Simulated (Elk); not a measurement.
Crystal: CdSe.

```
CELL_PARAMETERS angstrom
0.00000 3.07027 3.07027
3.07027 0.00000 3.07027
3.07027 3.07027 0.00000
ATOMIC_POSITIONS crystal
Cd 0.00000 0.00000 0.00000
Se 0.25000 0.25000 0.25000
```

Measurements of this composition are mostly on another form, of space group No. 186.

Base run:

```yaml
Program: Elk 11.2.3 (patched build)
Functional: PBEsol
Potentials_or_basis: APW+lo
rgkmax: 8
k_mesh: 8 × 8 × 8
Occupations: fermi-dirac, width 0.05 eV
Spin: no spin polarisation
```

Its results: band gap on the k mesh 0.42 eV, direct.

The run is repeated on the same cell with these changes: functional from PBEsol to PBE; tasks from [0, 21] to [0, 21, 33, 43, 53]. What comes out?

Band gap on the k mesh 0.55 eV, direct.

Not every run made on this cell is shown here.

Wall time of the runs with 2 atoms in the input: PBEsol band structure, 14 s on 4 threads of Arm Neoverse V2; PBE band structure, 27 s on 4 threads of Arm Neoverse V1. This isn't a like-for-like benchmark. The hosts were shared with other jobs.
